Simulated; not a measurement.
**WN2: a line through an energy map**

Aim: follow the energy of WN2 (R-3m, No. 166; 3 atoms in the cell) along one coordinate, volume per atom, with the other held at c/a of the conventional cell = 5.338.

Method: DFT PBE+D3(BJ), scalar-relativistic, plane waves, PAW.

1 further run of the same task is left out (set aside as unsound or not needed).

## 1. Starting point

Symmetry: R-3m, No. 166, trigonal system. Conventional cell: a = 3.006 Å, b = 3.006 Å, c = 14.223 Å, α = 90.00°, β = 90.00°, γ = 120.00°. W (site symmetry -3m) is surrounded by 6 N at 2.02 Å. N (site symmetry 3m) has 3 W at 2.02 Å as nearest neighbours.

Structure file:

```
W N
1.0
     1.50303    0.86777    4.74092
    -1.50303    0.86777    4.74092
     0.00000   -1.73555    4.74092
W N
1 2
Direct
  0.00000 0.00000 0.00000
  0.26018 0.26018 0.26018
  0.73982 0.73982 0.73982
```

It is the result of an earlier relaxation at this level (volume 12.37 Å³/atom; gap on the mesh: 0.12 eV).

## 2. Plan of the line

The energy is mapped over volume and the cell's shape.

First coordinate, volume per atom: 5 values from 11.38 to 13.36 Å³. Second coordinate, c/a of the conventional cell: 5 values from 4.194 to 5.338.

Nothing else is relaxed (fractional coordinates fixed). Energies count from the relaxed crystal. Points are written as (first, second).

## 3. Point (11.38 Å³, 5.338)

The input, input.yaml:

```yaml
crystal:
  lattice:
    - [1.4042503896, 0.8107443404, 4.9969782031]
    - [-1.4042503896, 0.8107443404, 4.9969782031]
    - [0.0, -1.6214886809, 4.9969782031]
  atoms:
    - { symbol: W, position: [0.0, 0.0, 0.0] }
    - { symbol: "N", position: [0.260182733, 0.260182733, 0.260182733] }
    - { symbol: "N", position: [0.739817267, 0.739817267, 0.739817267] }
basis:
  ecutwfc: 520.0
kpoints:
  mp_grid: { grid: [15, 15, 15] }
hamiltonian:
  xc: pbe
  pseudopotentials: { kind: paw, paw: { folder: soft_1 } }
  dispersion: d3bj
scf:
  occupations: { method: gaussian, width: 0.03 }
output:
  forces: true
  stress: true
  eigenvalues: true
```

Command:

```
> dft run input.yaml --threads 1 --pin off --max-ram 2048MiB --backend cpu --events-out ev --progress --plain --runs-dir out
```

Standard output:

```text
Warning: RAYON_NUM_THREADS=1 ignored (pool sized by the plan → 1); use --threads N
basis.fft_grid_basis auto: the FFT boxes are laid along the combinations [[1, 0, -1], [0, 1, -1], [0, 0, 1]] of the cell's own vectors, 2.809, 2.809 and 5.253 Å long. The dense box has 24×24×40 points. Along the cell's own vectors, as sized, it would have 40×40×40, 2.78 times as many. Of the 12 symmetry operations that the crystal satisfies within crystal.symmetry.tolerance (time reversal apart; of a slab, those that keep its plane) the dense box along the cell's own vectors carries 12, and the one as laid loses 8 of those. basis.fft_grid_basis: typed keeps the cell's own vectors: state it where this run's energies or levels are differenced outside the engine with another run's, or held beside a run that keeps those vectors.
Engine: dft, aarch64-unknown-linux-gnu
Pseudopotentials: kind: paw
Pseudopotential: W, paw, valence charge 14, recommended cutoff 420 eV (normal), <dir>
Pseudopotential: N, paw, valence charge 5, recommended cutoff 420 eV (normal), <dir>
Functional definition: PBE
  parameter kappa = 0.804
  parameter beta = 0.06672455060314922
  exchange = pbe_x(kappa = kappa, mu = beta*pi^2/3)
  correlation = pbe_c(beta = beta)
Crystal: 3 atoms, lattice volume = 34.134 Å³
Basis set: ecut = 520 eV, 895 PW (Γ), FFT grids on a1−a3, a2−a3, a3, exchange–correlation on 48×48×80 points (8 copies of the dense FFT grid, shifted against one another)
Bands: 16, of which v1, the nominal top of the filled ones, is band 12 counted from 1 (11 counted from 0)
Symmetry: 12 space group operations
Space group: R-3m (ITA 166), of the structure as read, at distance tolerance 3.2e-5 Å
k-points: 344 of 3375
Non-local potential: W, projectors of the file, l = 0: 3, l = 1: 2, l = 2: 2, l = 3: 1
Non-local potential: N, projectors of the file, l = 0: 2, l = 1: 2, l = 2: 1
PAW form: soft (Blöchl's): semilocal exchange-correlation on the pseudo side does not see the compensation charge
PAW one-centre angular grid: W, 590 points (default); XC on 64 Gauss nodes
PAW one-centre angular grid: N, 110 points (default); XC on 64 Gauss nodes
Initial density: superposition of atomic densities (chi_scale 0.1, normalization cell, long waves kept (reshape's long-wave potential 0.04 eV rms))
Initial wavefunctions: pseudopotential atomic-orbital guess
Functional: x = pbe(κ = 0.804, μ = 0.2195149727645171), c = pbe(β = 0.06672455060314922)
SCF iter   1: F=—  HF=-11155.659840 eV  |F-HF|=—  |Δ(HF+E_count)|=         —  Δρ=1.54e-1  dr2=8.57e0  ethr=3.10e-3  ⟨swp⟩=6.0  Hψ=31993  notcnv=0
preconditioner: auto → none  [insulator: Δε(μ)=1.948 eV  Ē_g=11.704 eV  σ=0.030 eV  W_gap=1.00  n_scr=4 (ndim 8)  ℏωp=25.4 eV  f_vac=0.020  D(μ)=0.00/eV (n_scr^D=0)  ε∞_Penn≈5.7]
SCF iter   2: F=—  HF=-11155.628369 eV  |F-HF|=—  |Δ(HF+E_count)|=   3.15e-2  Δρ=1.56e-1  dr2=1.22e1  ethr=3.10e-3  ⟨swp⟩=4.2  Hψ=17599  notcnv=0
preconditioner: auto → LDOS  [metal: Δε(μ)=0.009 eV  Ē_g=10.207 eV  σ=0.030 eV  W_gap=0.17  n_scr=4 (ndim 8)  ℏωp=25.4 eV  f_vac=0.062  D(μ)=0.78/eV (n_scr^D=2)  β→1.0]
SCF iter   3: F=—  HF=-11153.578028 eV  |F-HF|=—  |Δ(HF+E_count)|=    2.05e0  Δρ=2.60e-2  dr2=2.36e-1  ethr=3.10e-3  ⟨swp⟩=3.3  Hψ=15188  notcnv=0  defer=1
SCF iter   4: F=—  HF=-11153.543463 eV  |F-HF|=—  |Δ(HF+E_count)|=   3.46e-2  Δρ=7.49e-3  dr2=9.14e-3  ethr=9.85e-4  ⟨swp⟩=2.0  Hψ=9598  notcnv=0  defer=1
SCF iter   5: F=—  HF=-11153.544010 eV  |F-HF|=—  |Δ(HF+E_count)|=   5.47e-4  Δρ=1.07e-3  dr2=5.03e-4  ethr=3.81e-5  ⟨swp⟩=2.8  Hψ=10230  notcnv=0  defer=1
SCF iter   6: F=—  HF=-11153.543908 eV  |F-HF|=—  |Δ(HF+E_count)|=   1.02e-4  Δρ=3.17e-4  dr2=3.94e-5  ethr=2.09e-6  ⟨swp⟩=2.8  Hψ=9183  notcnv=0  defer=1
SCF iter   7: F=—  HF=-11153.543906 eV  |F-HF|=—  |Δ(HF+E_count)|=   1.83e-6  Δρ=3.59e-5  dr2=2.41e-7  ethr=1.64e-7  ⟨swp⟩=2.8  Hψ=9075  notcnv=0  defer=1
SCF iter   8: F=-11153.543906 eV  HF=-11153.543906 eV  |F-HF|=1.78e-9  |Δ(HF+E_count)|=   1.10e-7  Δρ=2.50e-6  dr2=2.23e-9  ethr=4.17e-10  ⟨swp⟩=7.2  Hψ=28799  notcnv=0
SCF 1 converged in 8 iterations: F = -11153.543906 eV  dr2 = 2.23e-9
SCF converged after 8 iterations
Free energy (F): -11153.543906 eV
Harris-Foulkes:  -11153.543906 eV  (|F-HF|=1.78e-9)
Internal energy: -11153.543906 eV  (E = F + TS)
E sigma→0 (E₀):  -11153.543906 eV
Fermi energy:    12.667382 eV
--- Per-component energies (eV) ---
  E_band       = -190.796964
  E_kinetic    = 685.523394
  E_local      = -1810.836852  (includes V_loc(G=0)·N_el)
  E_nonlocal   = 46.312609
  E_hartree    = 737.734931
  E_xc         = -388.018724
  E_vxc        = -383.674267  (∫ρ·V_xc dr)
  E_paw        = -8834.427590  (= ΣΔE_a)
  E_vpaw       = -203.592695  (= ΣTr[D̂ρ^β])
  E_aug_tail   = -0.000012  (compensation charges beyond the density's cutoff)
  E_ewald      = -1588.999199
  E_disp       = -0.832464  (pairwise vdW)
  E_smearing   = -0.000000  (= −TS)
  E_closure    = 0.000000  (closes the sum)
  Σ components = -11153.543906   (vs F -11153.543906, Δ=0.00e0)
--- Forces (eV/Å), atoms counted from 1 ---
  atom   1  W     -0.00000000     0.00000000    -0.00000000
  atom   2  N     -0.00000000     0.00000000    -1.31953768
  atom   3  N      0.00000000    -0.00000000     1.31953768
  max |Σ_I F_I| component: 4.44e-16 eV/Å
--- Stress (GPa, compression-positive) ---
       56.301319       0.000000      -0.000000
        0.000000      56.301319       0.000000
       -0.000000       0.000000      11.969768
  P = ⅓ Tr σ = 41.5241 GPa (415.241 kbar)
--- Band table (eV; the first three rows and the last of 344) ---
  k-point 0: bands = ["-62.3269", "-26.6794", "-26.2150", "-26.2150", "-4.6748", "-0.6660", "5.2143", "6.4389", "6.4389", "11.6069", "12.3820", "12.3820", "12.9537", "12.9537", "15.5619", "20.8790"]
  k-point 1: bands = ["-62.3226", "-26.6686", "-26.2749", "-26.2276", "-4.5349", "-0.7780", "5.3357", "6.4121", "6.5400", "11.5300", "11.7854", "11.8057", "13.4241", "13.5912", "15.5998", "20.5822"]
  k-point 2: bands = ["-62.3105", "-26.6381", "-26.4414", "-26.2629", "-4.1418", "-1.0748", "5.6431", "6.4198", "6.8140", "10.3551", "11.0971", "12.0908", "13.7305", "14.4012", "15.7496", "20.1365"]
  k-point 343: bands = ["-62.3226", "-26.6694", "-26.2749", "-26.2276", "-4.4145", "-1.0766", "6.1915", "6.3419", "6.5525", "10.2874", "11.5451", "11.7590", "13.3819", "13.5797", "16.4710", "20.5807"]
```

Run time: 28 s. Hardware: 1 thread of Arm Neoverse N1, shared host; peak memory 0.46 GiB.

On the map this point reads 240 meV/atom.

## 4. Point (11.87 Å³, 5.338)

input.yaml: that of step 3 with these lines changed.

```diff
@@ -2,5 +2,5 @@
   lattice:
-    - [1.4042503896, 0.8107443404, 4.9969782031]
-    - [-1.4042503896, 0.8107443404, 4.9969782031]
-    - [0.0, -1.6214886809, 4.9969782031]
+    - [1.4242860015, 0.8223119064, 5.0682742602]
+    - [-1.4242860015, 0.8223119064, 5.0682742602]
+    - [0.0, -1.6446238128, 5.0682742601]
   atoms:
```

Command:

```
> dft run input.yaml --threads 1 --pin off --max-ram 2048MiB --backend cpu --events-out ev --progress --plain --runs-dir out
```

Standard output:

```text
Warning: RAYON_NUM_THREADS=1 ignored (pool sized by the plan → 1); use --threads N
basis.fft_grid_basis auto: the FFT boxes are laid along the combinations [[1, 0, -1], [0, 1, -1], [0, 0, 1]] of the cell's own vectors, 2.849, 2.849 and 5.328 Å long. The dense box has 24×24×40 points. Along the cell's own vectors, as sized, it would have 40×40×40, 2.78 times as many. Of the 12 symmetry operations that the crystal satisfies within crystal.symmetry.tolerance (time reversal apart; of a slab, those that keep its plane) the dense box along the cell's own vectors carries 12, and the one as laid loses 8 of those. basis.fft_grid_basis: typed keeps the cell's own vectors: state it where this run's energies or levels are differenced outside the engine with another run's, or held beside a run that keeps those vectors.
[... 9 set-up lines as earlier in the session ...]
Crystal: 3 atoms, lattice volume = 35.616 Å³
Basis set: ecut = 520 eV, 973 PW (Γ), FFT grids on a1−a3, a2−a3, a3, exchange–correlation on 48×48×80 points (8 copies of the dense FFT grid, shifted against one another)
Bands: 16, of which v1, the nominal top of the filled ones, is band 12 counted from 1 (11 counted from 0)
[... 1 set-up line as earlier in the session ...]
Space group: R-3m (ITA 166), of the structure as read, at distance tolerance 3.3e-5 Å
k-points: 344 of 3375
[... 8 set-up lines as earlier in the session ...]
SCF iter   1: F=—  HF=-11155.901930 eV  |F-HF|=—  |Δ(HF+E_count)|=         —  Δρ=1.49e-1  dr2=8.77e0  ethr=3.10e-3  ⟨swp⟩=6.0  Hψ=31702  notcnv=0
preconditioner: auto → none  [insulator: Δε(μ)=1.898 eV  Ē_g=11.360 eV  σ=0.030 eV  W_gap=1.00  n_scr=4 (ndim 8)  ℏωp=24.9 eV  f_vac=0.027  D(μ)=0.00/eV (n_scr^D=0)  ε∞_Penn≈5.8]
SCF iter   2: F=—  HF=-11156.365451 eV  |F-HF|=—  |Δ(HF+E_count)|=   4.64e-1  Δρ=1.74e-1  dr2=1.65e1  ethr=3.10e-3  ⟨swp⟩=4.2  Hψ=17532  notcnv=0
preconditioner: auto → LDOS  [metal: Δε(μ)=0.004 eV  Ē_g=9.809 eV  σ=0.030 eV  W_gap=0.07  n_scr=4 (ndim 8)  ℏωp=24.9 eV  f_vac=0.073  D(μ)=2.00/eV (n_scr^D=22)  β→1.0]
SCF iter   3: F=—  HF=-11153.855118 eV  |F-HF|=—  |Δ(HF+E_count)|=    2.51e0  Δρ=2.09e-2  dr2=9.62e-2  ethr=3.10e-3  ⟨swp⟩=3.5  Hψ=15508  notcnv=0  defer=5
SCF iter   4: F=—  HF=-11153.848528 eV  |F-HF|=—  |Δ(HF+E_count)|=   6.59e-3  Δρ=5.05e-3  dr2=1.09e-2  ethr=4.01e-4  ⟨swp⟩=2.1  Hψ=9575  notcnv=0  defer=2
SCF iter   5: F=—  HF=-11153.847751 eV  |F-HF|=—  |Δ(HF+E_count)|=   7.76e-4  Δρ=7.41e-4  dr2=7.27e-5  ethr=4.54e-5  ⟨swp⟩=2.2  Hψ=9195  notcnv=0  defer=2
SCF iter   6: F=—  HF=-11153.847852 eV  |F-HF|=—  |Δ(HF+E_count)|=   1.01e-4  Δρ=1.63e-4  dr2=3.51e-6  ethr=3.03e-7  ⟨swp⟩=2.1  Hψ=9047  notcnv=0  defer=2
SCF iter   7: F=—  HF=-11153.847856 eV  |F-HF|=—  |Δ(HF+E_count)|=   3.46e-6  Δρ=2.21e-5  dr2=1.01e-7  ethr=1.46e-8  ⟨swp⟩=2.0  Hψ=9549  notcnv=0  defer=2
SCF iter   8: F=-11153.847856 eV  HF=-11153.847856 eV  |F-HF|=1.18e-8  |Δ(HF+E_count)|=   3.79e-8  Δρ=6.68e-6  dr2=1.58e-8  ethr=4.17e-10  ⟨swp⟩=6.1  Hψ=25603  notcnv=0
SCF 1 converged in 8 iterations: F = -11153.847856 eV  dr2 = 1.58e-8
SCF converged after 8 iterations
Free energy (F): -11153.847856 eV
Harris-Foulkes:  -11153.847856 eV  (|F-HF|=1.18e-8)
Internal energy: -11153.847856 eV  (E = F + TS)
E sigma→0 (E₀):  -11153.847856 eV
Fermi energy:    11.910274 eV
--- Per-component energies (eV) ---
  E_band       = -206.535976
  E_kinetic    = 680.185374
  E_local      = -1836.284890  (includes V_loc(G=0)·N_el)
  E_nonlocal   = 45.945252
  E_hartree    = 744.076048
  E_xc         = -386.629902
  E_vxc        = -381.855777  (∫ρ·V_xc dr)
  E_paw        = -8833.697720  (= ΣΔE_a)
  E_vpaw       = -202.681004  (= ΣTr[D̂ρ^β])
  E_aug_tail   = -0.000000  (compensation charges beyond the density's cutoff)
  E_ewald      = -1566.646545
  E_disp       = -0.795472  (pairwise vdW)
  E_smearing   = -0.000000  (= −TS)
  E_closure    = -0.000000  (closes the sum)
  Σ components = -11153.847856   (vs F -11153.847856, Δ=0.00e0)
--- Forces (eV/Å), atoms counted from 1 ---
  atom   1  W     -0.00000000     0.00000000     0.00000000
  atom   2  N      0.00000000     0.00000000    -0.30194336
  atom   3  N      0.00000000    -0.00000000     0.30194336
  max |Σ_I F_I| component: 5.55e-17 eV/Å
--- Stress (GPa, compression-positive) ---
       36.554497       0.000000       0.000000
        0.000000      36.554497       0.000000
       -0.000000       0.000000       1.218443
  P = ⅓ Tr σ = 24.7758 GPa (247.758 kbar)
--- Band table (eV; the first three rows and the last of 344) ---
  k-point 0: bands = ["-63.1533", "-27.4425", "-27.0527", "-27.0527", "-5.1144", "-1.3668", "4.7812", "5.9561", "5.9561", "10.9670", "11.6535", "11.6535", "12.1681", "12.1681", "14.6819", "19.7467"]
  k-point 1: bands = ["-63.1498", "-27.4334", "-27.1037", "-27.0635", "-4.9853", "-1.4637", "4.8973", "5.9263", "6.0509", "10.8355", "11.0739", "11.1398", "12.6229", "12.7845", "14.7203", "19.4747"]
  k-point 2: bands = ["-63.1398", "-27.4076", "-27.2457", "-27.0939", "-4.6211", "-1.7220", "5.1933", "5.9210", "6.3083", "9.6888", "10.4131", "11.4059", "12.9086", "13.5546", "14.8662", "19.0449"]
  k-point 343: bands = ["-63.1498", "-27.4340", "-27.1037", "-27.0635", "-4.8739", "-1.7313", "5.6934", "5.8621", "6.0627", "9.7105", "10.8404", "11.0492", "12.5832", "12.7729", "15.4877", "19.4671"]
```

It took 34 s on 1 thread of Arm Neoverse N1, shared host; peak memory 0.48 GiB.

Energy on the map's scale: 138 meV/atom.

## 5. Point (12.37 Å³, 5.338)

input.yaml: that of step 4 with these lines changed.

```diff
@@ -2,5 +2,5 @@
   lattice:
-    - [1.4242860015, 0.8223119064, 5.0682742602]
-    - [-1.4242860015, 0.8223119064, 5.0682742602]
-    - [0.0, -1.6446238128, 5.0682742601]
+    - [1.4438137802, 0.8335862746, 5.1377632097]
+    - [-1.4438137802, 0.8335862746, 5.1377632097]
+    - [0.0, -1.6671725493, 5.1377632097]
   atoms:
```

Command:

```
> dft run input.yaml --threads 1 --pin off --max-ram 2048MiB --backend cpu --events-out ev --progress --plain --runs-dir out
```

Standard output:

```text
Warning: RAYON_NUM_THREADS=1 ignored (pool sized by the plan → 1); use --threads N
basis.fft_grid_basis auto: the FFT boxes are laid along the combinations [[1, 0, -1], [0, 1, -1], [0, 0, 1]] of the cell's own vectors, 2.888, 2.888 and 5.401 Å long. The dense box has 24×24×45 points. Along the cell's own vectors, as sized, it would have 45×45×45, 3.52 times as many. Of the 12 symmetry operations that the crystal satisfies within crystal.symmetry.tolerance (time reversal apart; of a slab, those that keep its plane) the dense box along the cell's own vectors carries 12, and the one as laid loses 8 of those. basis.fft_grid_basis: typed keeps the cell's own vectors: state it where this run's energies or levels are differenced outside the engine with another run's, or held beside a run that keeps those vectors.
[... 9 set-up lines as earlier in the session ...]
Crystal: 3 atoms, lattice volume = 37.101 Å³
Basis set: ecut = 520 eV, 1003 PW (Γ), FFT grids on a1−a3, a2−a3, a3, exchange–correlation on 48×48×90 points (8 copies of the dense FFT grid, shifted against one another)
Bands: 16, of which v1, the nominal top of the filled ones, is band 12 counted from 1 (11 counted from 0)
[... 2 set-up lines as earlier in the session ...]
k-points: 344 of 3375
[... 8 set-up lines as earlier in the session ...]
SCF iter   1: F=—  HF=-11156.018155 eV  |F-HF|=—  |Δ(HF+E_count)|=         —  Δρ=1.45e-1  dr2=9.01e0  ethr=3.10e-3  ⟨swp⟩=6.0  Hψ=31580  notcnv=0
preconditioner: auto → none  [insulator: Δε(μ)=1.851 eV  Ē_g=11.036 eV  σ=0.030 eV  W_gap=1.00  n_scr=4 (ndim 8)  ℏωp=24.4 eV  f_vac=0.036  D(μ)=0.00/eV (n_scr^D=0)  ε∞_Penn≈5.9]
SCF iter   2: F=—  HF=-11157.035121 eV  |F-HF|=—  |Δ(HF+E_count)|=    1.02e0  Δρ=1.91e-1  dr2=2.11e1  ethr=3.10e-3  ⟨swp⟩=4.1  Hψ=17537  notcnv=0  recentre
preconditioner: auto → LDOS  [metal: Δε(μ)=0.004 eV  Ē_g=9.446 eV  σ=0.030 eV  W_gap=0.07  n_scr=4 (ndim 8)  ℏωp=24.4 eV  f_vac=0.089  D(μ)=3.37/eV (n_scr^D=36)  β→1.0]
SCF iter   3: F=—  HF=-11154.219696 eV  |F-HF|=—  |Δ(HF+E_count)|=    2.82e0  Δρ=4.94e-2  dr2=1.01e0  ethr=3.10e-3  ⟨swp⟩=3.3  Hψ=15751  notcnv=0  defer=7
SCF iter   4: F=—  HF=-11154.014544 eV  |F-HF|=—  |Δ(HF+E_count)|=   2.05e-1  Δρ=4.75e-3  dr2=1.40e-2  ethr=3.10e-3  ⟨swp⟩=2.9  Hψ=11765  notcnv=0  defer=2
SCF iter   5: F=—  HF=-11154.012049 eV  |F-HF|=—  |Δ(HF+E_count)|=   2.49e-3  Δρ=8.23e-4  dr2=1.53e-4  ethr=5.83e-5  ⟨swp⟩=2.2  Hψ=9257  notcnv=0
SCF iter   6: F=—  HF=-11154.012128 eV  |F-HF|=—  |Δ(HF+E_count)|=   7.88e-5  Δρ=2.45e-4  dr2=1.22e-5  ethr=6.38e-7  ⟨swp⟩=2.0  Hψ=9235  notcnv=0
SCF iter   7: F=—  HF=-11154.012130 eV  |F-HF|=—  |Δ(HF+E_count)|=   2.03e-6  Δρ=4.80e-5  dr2=1.17e-6  ethr=5.09e-8  ⟨swp⟩=2.2  Hψ=8637  notcnv=0
SCF iter   8: F=—  HF=-11154.012130 eV  |F-HF|=—  |Δ(HF+E_count)|=   1.95e-7  Δρ=1.55e-5  dr2=1.08e-7  ethr=4.87e-9  ⟨swp⟩=1.6  Hψ=6038  notcnv=0
SCF iter   9: F=-11154.012130 eV  HF=-11154.012130 eV  |F-HF|=1.79e-9  |Δ(HF+E_count)|=   1.90e-8  Δρ=1.98e-6  dr2=2.16e-9  ethr=4.17e-10  ⟨swp⟩=5.4  Hψ=21681  notcnv=0
SCF 1 converged in 9 iterations: F = -11154.012130 eV  dr2 = 2.16e-9
SCF converged after 9 iterations
Free energy (F): -11154.012130 eV
Harris-Foulkes:  -11154.012130 eV  (|F-HF|=1.79e-9)
Internal energy: -11154.012130 eV  (E = F + TS)
E sigma→0 (E₀):  -11154.012130 eV
Fermi energy:    11.207954 eV
--- Per-component energies (eV) ---
  E_band       = -221.128255
  E_kinetic    = 675.353547
  E_local      = -1860.723562  (includes V_loc(G=0)·N_el)
  E_nonlocal   = 45.660923
  E_hartree    = 750.309221
  E_xc         = -385.340812
  E_vxc        = -380.164304  (∫ρ·V_xc dr)
  E_paw        = -8833.052595  (= ΣΔE_a)
  E_vpaw       = -201.875005  (= ΣTr[D̂ρ^β])
  E_aug_tail   = 0.000008  (compensation charges beyond the density's cutoff)
  E_ewald      = -1545.457437
  E_disp       = -0.761424  (pairwise vdW)
  E_smearing   = -0.000000  (= −TS)
  E_closure    = 0.000000  (closes the sum)
  Σ components = -11154.012130   (vs F -11154.012130, Δ=0.00e0)
--- Forces (eV/Å), atoms counted from 1 ---
  atom   1  W     -0.00000000     0.00000000     0.00000000
  atom   2  N     -0.00000000    -0.00000000     0.56383504
  atom   3  N      0.00000000     0.00000000    -0.56383504
  max |Σ_I F_I| component: 1.11e-16 eV/Å
--- Stress (GPa, compression-positive) ---
       20.415678       0.000000      -0.000000
        0.000000      20.415678       0.000000
       -0.000000       0.000000      -7.411479
  P = ⅓ Tr σ = 11.1400 GPa (111.400 kbar)
--- Band table (eV; the first three rows and the last of 344) ---
  k-point 0: bands = ["-63.9238", "-28.1592", "-27.8299", "-27.8299", "-5.5131", "-2.0048", "4.3767", "5.5081", "5.5081", "10.3710", "10.9783", "10.9783", "11.4388", "11.4388", "13.8598", "18.6953"]
  k-point 1: bands = ["-63.9209", "-28.1515", "-27.8735", "-27.8392", "-5.3934", "-2.0891", "4.4879", "5.4765", "5.5973", "10.1881", "10.4139", "10.5231", "11.8793", "12.0363", "13.8993", "18.4434"]
  k-point 2: bands = ["-63.9127", "-28.1296", "-27.9951", "-27.8655", "-5.0549", "-2.3149", "4.7734", "5.4610", "5.8397", "9.0714", "9.7789", "10.7690", "12.1451", "12.7694", "14.0429", "18.0288"]
  k-point 343: bands = ["-63.9209", "-28.1519", "-27.8735", "-27.8392", "-5.2899", "-2.3299", "5.2284", "5.4180", "5.6086", "9.1749", "10.1869", "10.3909", "11.8417", "12.0246", "14.5746", "18.4319"]
```

Run time: 31 s. Hardware: 1 thread of Arm Neoverse N1, shared host; peak memory 0.48 GiB.

On the map this point reads 83 meV/atom.

(Part 1 of 2 ends here.)
